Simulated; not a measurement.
# ThNi2B2C

The computed numbers are results of PBE, scalar-relativistic (collinear spin) in a plane-wave PAW code at 420 eV, Γ-centred 12×12×12 mesh, 0.05 eV Gaussian smearing. The datasets are the program's generated set soft_2.

```xyz
6
Lattice="-1.8490 1.8490 5.0766 1.8490 -1.8490 5.0766 1.8490 1.8490 -5.0766" Properties=species:S:1:pos:R:3 pbc="T T T"
B     0.0000    0.0000    1.5090
B     0.0000    0.0000    8.6441
C     0.0000    0.0000    0.0000
Ni    0.0000    1.8490    2.5383
Ni    1.8490    0.0000    2.5383
Th    0.0000    0.0000    5.0766
```

The chain of runs began from a structure of the Materials Project database, expanded in volume; all values here are this work's own. Such entries can be computed or ordered models and not known phases.

Magnetic state: non-magnetic, site spin moments none.

The geometry was relaxed with PBE and stays fixed; the gap of the first row includes a band path, the others are on their meshes. A negative pressure means that the level wants a smaller cell.

```
level    k-mesh  gap (eV)  P (GPa)  f electrons (Löwdin)  rough cost (core-min)
  PBE  12×12×12     metal      0.0                  0.65                      –
```

(1) What do the gap and the pressure become under PBEsol (12×12×12)?

(2) Give the gap and the pressure for r²SCAN (12×12×12, 500 eV).

(3) What do the gap and the pressure become under PBE with spin–orbit coupling, moments started along [001] (12×12×12)?

(4) And under LDA (12×12×12): gap, pressure?

Answers:

(1) Gap zero (metallic), pressure -5.9 GPa.

(2) Gap zero (metallic), pressure -2.0 GPa; cost of the order of 4 core-minutes.

(3) Gap zero (metallic), pressure -0.1 GPa; cost about 10 core-minutes.

(4) Gap zero (metallic), pressure -10.5 GPa.

**Why the levels differ.**

To first order a pressure P at this geometry moves the equilibrium volume by ΔV/V ≈ P/B0, with B0 = 192 GPa from PBE's equation of state: r²SCAN −1.98/191.6 = −1.0 %, about 11.5 Å³/atom; PBEsol −5.91/191.6 = −3.1 %, about 11.2 Å³/atom; LDA −10.52/191.6 = −5.5 %, about 10.9 Å³/atom (from 11.57). These are estimates, not relaxations.

The pressures rise from LDA over PBEsol to PBE. The gradient terms favour an uneven density and so weaken the binding; PBEsol's are smaller than PBE's, and LDA has none.

Pressures are a third of the stress tensor's trace; costs are rough, on shared cores (Arm Neoverse V2).

ThNi2B2C stays metallic at every level, as expected for a nickel borocarbide, where broad bands of Ni 3d and B/C sp character, with some Th d admixture, cross the Fermi level. The covalent Ni–B layers and short B–C links probably account for much of the stiffness expressed by the bulk modulus of 192 GPa.

Thorium is best viewed as close to tetravalent. The Löwdin count of 0.65 f electrons then reflects 5f character mixed into occupied bonding bands rather than a localised f¹ shell. This fits the small effect of spin–orbit coupling on the pressure, -0.1 GPa against 0.0 GPa: splitting largely empty 5f states costs or gains little bonding energy. The choice of functional matters far more for the equilibrium volume, with r²SCAN falling between PBEsol and PBE.

The common metallic result doesn't establish that the Fermi surface or the density of states at the Fermi level is equally insensitive, and it is these, together with the electron–phonon coupling, that govern superconductivity in this family.
